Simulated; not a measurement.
A plane-wave DFT run (scalar-relativistic PAW potentials unless the input names others): input and command.

```yaml
crystal:
  lattice:
    - [4.3374530443, 0.0, 0.0]
    - [0.0, 4.688153073, 0.0]
    - [0.0, 0.0, 31.8697279788]
  atoms:
    - { symbol: Sn, position: [0.75, 0.6173984959, 0.4537671992] }
    - { symbol: S, position: [0.25, 0.0190194283, 0.4659047485] }
    - { symbol: S, position: [0.75, 0.5190194283, 0.5340952515] }
    - { symbol: Sn, position: [0.25, 0.1173984959, 0.5462328008] }
  periodic: [true, true, false]
basis:
  ecutwfc: 420
kpoints:
  mp_grid: { grid: [8, 6, 1] }
hamiltonian:
  xc: pbe
  dispersion: d3bj
scf:
  occupations: { method: gaussian, width: 0.02 }
  max_iter: 80
output:
  forces: true
  eigenvalues: true
  stress: true
relax:
  adjacent_minimum: "off"
  f_tol: 0.01
  max_steps: 1
```

```bash
dft run input.yaml --threads 2 --pin off --max-ram 5120MiB --backend cpu --events-out ev --progress --plain --runs-dir out
```

Abridged log:
```
Warning: output.stress: scf.convergence.dr2_threshold = 1e-7 eV (the SCF's general default) is looser than the 4e-10 eV advised for a printed stress (1e-10 eV for each atom of the cell: 4). ...
The last accepted step is kept in <dir> (removed where the run ends without a failure and the disk answers)
Pseudopotentials: kind: paw
Pseudopotential: Sn, paw, valence charge 14, recommended cutoff 420 eV (normal)
Pseudopotential: S, paw, valence charge 6, recommended cutoff 420 eV (normal)
Functional definition: PBE
Crystal: 4 atoms, lattice volume = 648.060 Å³
Basis set: ecut = 420 eV, 12691 PW (Γ), exchange–correlation on 60×64×432 points (8 copies of the dense FFT grid, shifted against one another)
Bands: 24, of which v1, the nominal top of the filled ones, is band 20 counted from 1 (19 counted from 0)
Symmetry: 4 space group operations
Space group: Pmn21 (ITA 31), of the structure as read, at distance tolerance 8.7e-5 Å
k-points: 20 of 48 (time reversal used)
Initial density: superposition of atomic densities (neutral atoms: chi_scale 0, normalization atom), corrected by the library's trained network
Initial wavefunctions: pseudopotential atomic-orbital guess
Functional: x = pbe(κ = 0.804, μ = 0.21951497), c = pbe(β = 0.06672455)
SCF iter   1: F=—  HF=-13854.684661 eV  |F-HF|=—  |Δ(HF+E_count)|=         —  Δρ=8.00e-4  dr2=1.04e-2  ethr=1.77e-3  ⟨swp⟩=10.8  Hψ=2875  notcnv=0
SCF iter   2: F=—  HF=-13854.683164 eV  |F-HF|=—  |Δ(HF+E_count)|=   1.50e-3  Δρ=4.44e-4  dr2=2.23e-3  ethr=2.60e-5  ⟨swp⟩=4.2  Hψ=1445  notcnv=0
SCF iter   3: F=—  HF=-13854.682959 eV  |F-HF|=—  |Δ(HF+E_count)|=   2.05e-4  Δρ=1.84e-4  dr2=2.04e-4  ethr=5.57e-6  ⟨swp⟩=3.0  Hψ=1056  notcnv=0
SCF iter   4: F=—  HF=-13854.683278 eV  |F-HF|=—  |Δ(HF+E_count)|=   3.19e-4  Δρ=5.39e-5  dr2=2.25e-5  ethr=5.10e-7  ⟨swp⟩=2.6  Hψ=1023  notcnv=0
SCF iter   5: F=—  HF=-13854.683175 eV  |F-HF|=—  |Δ(HF+E_count)|=   1.03e-4  Δρ=1.88e-5  dr2=2.47e-6  ethr=5.61e-8  ⟨swp⟩=3.4  Hψ=1037  notcnv=0
SCF iter   6: F=—  HF=-13854.683176 eV  |F-HF|=—  |Δ(HF+E_count)|=   8.12e-7  Δρ=3.86e-6  dr2=1.50e-7  ethr=6.16e-9  ⟨swp⟩=2.2  Hψ=892  notcnv=0
SCF iter   7: F=-13854.683176 eV  HF=-13854.683176 eV  |F-HF|=2.23e-8  |Δ(HF+E_count)|=   4.53e-9  Δρ=1.32e-6  dr2=1.62e-8  ethr=2.50e-10  ⟨swp⟩=9.6  Hψ=2737  notcnv=0
SCF 1 converged in 7 iterations: F = -13854.683176 eV  dr2 = 1.62e-8
relax step   1: F+E_penalty+E_count = -13854.68317573 eV  Δ(F+E_penalty+E_count) = +0.000e0 eV  max|allowed force component| = 6.481e-1 eV/Å  Δτ_max = 0.0000 Å  (7 SCF iters, accepted)
Step failed. What follows is not a result of the run: it is the report of the last solve that finished, which converged after 7 SCF iterations.
Free energy (F): -13854.683176 eV
Harris-Foulkes:  -13854.683176 eV  (|F-HF|=2.23e-8)
Internal energy: -13854.683176 eV  (E = F + TS)
E sigma→0 (E₀):  -13854.683176 eV
Fermi energy:    -4.127403 eV
  E_disp       = -0.834056  (pairwise vdW)
--- Forces (eV/Å), atoms counted from 1 ---
  atom   1  Sn     0.00000000     0.37163373     0.64806707
  atom   2  S      0.00000000    -0.37162547     0.07622301
  atom   3  S      0.00000000    -0.37162547    -0.07622301
  atom   4  Sn     0.00000000     0.37163373    -0.64806707
--- 2D stress c σ (N/m, compression-positive) ---
       -3.936111       0.000000       0.000000
        0.000000      -3.665418       0.000000
        0.000000       0.000000       0.000000
  P = ½ c Tr σ = -3.8008 N/m
  the weakly bound empty levels are not read free of the cell's end (walk_step)
End of that report.
this run last wrote the structure of step 1 to <dir>
```

**Question.** What should be changed?

**Answer.** The fault is too few relaxation steps (relax.max_steps: 40 → 1, the first being the value of the sound run). Setting it back cures it. The log, from which this was withheld above, says: «Error: geometry relaxation did not converge after 1 steps: max|allowed force component| = 6.48e-1 eV/Å (threshold 1.0e-2). Raise `relax.max_steps` over both its present limit and 1, loosen `relax.f_tol`, or start from a geometry closer to equilibrium. Where this run's directory can be resumed (`checkpoint.write`), a resume goes on for up to `relax.max_steps` more» The run stopped without converging. A reference run from the same start on usual settings converged, and the end of its own relaxation has largest force 0.003 eV/Å, gap on the mesh 1.79 eV.

The run took 16 s on 2 threads of Arm Neoverse V1, with other jobs on the host, peak memory 0.77 GiB.